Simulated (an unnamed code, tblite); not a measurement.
# In2HgTe4 with GFN2-xTB from a Python script

These are simulated results from tblite 0.8.0, not measurements. The cell began as a measured structure and was relaxed with r2SCAN in plane waves (unnamed code). All runs are without spin polarisation.

It is tetragonal, I-4 (No. 82); a = 6.355 Å, c = 12.573 Å in the conventional setting, 36.27 Å³ an atom. Around In lie 4 Te at 2.82 Å; around Hg lie 4 Te at 2.86 Å; around Te lie 2 In at 2.82 Å and 1 Hg at 2.86 Å.

tblite solves periodic systems at the zone centre alone, so the script builds a cluster of 2×2×1 conventional cells (56 atoms), which folds in a coarse mesh of k points.

run.py reads:

```python
import json
from ase import Atoms
from ase.build import make_supercell
from ase.units import Bohr, GPa, Hartree
from tblite.interface import Calculator

atoms = Atoms(['In', 'In', 'Hg', 'Te', 'Te', 'Te', 'Te'],
              cell=[[-3.1776667, 3.1776667, 6.28655742], [3.1776667, -3.1776667, 6.28655742], [3.1776667, 3.1776667, -6.28655742]],
              scaled_positions=[[0.75, 0.25, 0.5], [0.5, 0.5, 0.0], [0.0, 0.0, 0.0], [0.368023682, 0.411014573, 0.505408549], [0.588985427, 0.094393977, 0.957009109], [0.905606023, 0.862615133, 0.494591451], [0.137384867, 0.631976318, 0.042990891]],
              pbc=True)
cluster = make_supercell(atoms, [[0, 2, 2], [2, 0, 2], [1, 1, 0]])
calc = Calculator('GFN2-xTB', cluster.numbers, cluster.positions / Bohr, lattice=cluster.cell[:] / Bohr, periodic=cluster.pbc)
calc.set('temperature', 0.02 / Hartree)
calc.set('max-iter', 150)
res = calc.singlepoint()
levels = res.get('orbital-energies') * Hartree
nv = round(res.get('orbital-occupations').sum() / 2)
cells = len(cluster) // len(atoms)
out = {'energy_per_cell': res.get('energy') * Hartree / cells, 'homo': levels[nv - 1], 'lumo': levels[nv],
       'stress': (-res.get('virial') * Hartree / cluster.get_volume() / GPa).tolist(), 'charges': res.get('charges')[:len(atoms)].tolist(), 'electrons': 2 * nv / cells}
json.dump(out, open('results.json', 'w'))
for key, value in out.items():
    print(key, value)
```

Command: `python run.py`.

The log:

```
------------------------------------------------------------
  cycle        total energy    energy error   density error
------------------------------------------------------------
      1     -127.0519073873  -1.2732488E+02   3.2019411E-01
      2     -126.0390119441   1.0128954E+00   2.7295641E-01
      3     -122.1604845290   3.8785274E+00   2.4196736E-01
      4     -127.0487720267  -4.8882875E+00   1.4726062E-01
      5     -127.4182495579  -3.6947753E-01   8.4871661E-02
      6     -127.6619760798  -2.4372652E-01   4.8520839E-02
      7     -127.6817834252  -1.9807345E-02   1.5652082E-02
      8     -127.6808369370   9.4648820E-04   1.5801490E-02
      9     -127.6779548880   2.8820490E-03   1.5696991E-02
     10     -127.6797116444  -1.7567564E-03   1.2879988E-02
     11     -127.6859754930  -6.2638486E-03   6.0606108E-03
     12     -127.6866076467  -6.3215363E-04   2.1581705E-03
     13     -127.6866800951  -7.2448423E-05   1.6328357E-03
     14     -127.6866761394   3.9557183E-06   1.3868306E-03
     15     -127.6867303210  -5.4181670E-05   5.3124647E-04
     16     -127.6867359527  -5.6316833E-06   2.6028462E-04
     17     -127.6867354053   5.4741287E-07   2.8924866E-04
     18     -127.6867358272  -4.2194787E-07   2.1607393E-04
     19     -127.6867359758  -1.4855348E-07   1.9851593E-04
     20     -127.6867363539  -3.7811769E-07   1.2955862E-04
     21     -127.6867361903   1.6360615E-07   1.2055111E-04
     22     -127.6867365097  -3.1937019E-07   4.9949214E-05
     23     -127.6867365640  -5.4320253E-08   3.0022220E-05
     24     -127.6867365776  -1.3574649E-08   2.1710913E-05
     25     -127.6867365839  -6.3426455E-09   1.4244595E-05
------------------------------------------------------------

energy_per_cell -434.31663492208446
homo -8.788205937177912
lumo -7.091279450756898
stress [[1.4572276171039713, -3.2435415594431922e-06, -1.875791976156082e-08], [-3.243541559303637e-06, 1.4572286775469563, -1.1553811502492556e-05], [-1.87579196103868e-08, -1.155381150274732e-05, 1.7547549112904128]]
charges [0.13424857507763455, 0.11580721514348785, -0.1056229891380337, -0.03609403436992138, -0.036091112531831004, -0.0361028442061683, -0.03611345189995345]
electrons 32.0
```

The cycle table is in hartree for the whole cluster, and the lines after it are in eV (the energy for one cell). The printed stress is in GPa and positive in compression, and the pressure is its mean diagonal.

GFN2-xTB gives a gap of 1.70 eV. On the same cell, plane-wave PBE (unnamed code, 6×6×6 k points and the special points) gives a gap of 0.61 eV and r2SCAN a gap of 0.97 eV; on shared hosts these took about 77 and 150 core-seconds on the 7-atom cell. Spin-orbit coupling, left out in all these runs, can cut or reorder the gap by tenths of an eV, up to about 1 eV with Pb or Bi. xTB was fitted to molecules, so gaps, charges and pressures of solids can be far off, and the gap also depends on the size of the cluster.

The same script was run on cells scaled at fixed shape and fractional coordinates:

```json
{"volume (Å³/atom)": "31.92", "energy (meV/atom)": "133.7", "pressure (GPa, positive in compression)": "9.34", "gap (eV)": "2.31"}
{"volume (Å³/atom)": "34.10", "energy (meV/atom)": "40.8", "pressure (GPa, positive in compression)": "4.74", "gap (eV)": "2.11"}
{"volume (Å³/atom)": "36.27", "energy (meV/atom)": "0.0", "pressure (GPa, positive in compression)": "1.56", "gap (eV)": "1.70"}
{"volume (Å³/atom)": "38.45", "energy (meV/atom)": "-5.1", "pressure (GPa, positive in compression)": "-0.65", "gap (eV)": "1.39"}
{"volume (Å³/atom)": "40.63", "energy (meV/atom)": "14.0", "pressure (GPa, positive in compression)": "-2.10", "gap (eV)": "1.16"}
```

A Birch-Murnaghan fit puts the minimum at 37.72 Å³/atom, 4.0 % above the given cell, with a bulk modulus of 34.8 GPa at fixed shape.

xTB was fitted mostly to molecules, and a small cluster samples few k points, so gaps, pressures and kinks along a curve can be far from a solid's.

Spin-orbit coupling is left out; in compounds of Pb, Bi, Tl or Hg it can lower a gap by up to about 1 eV, split its edges or invert the bands.
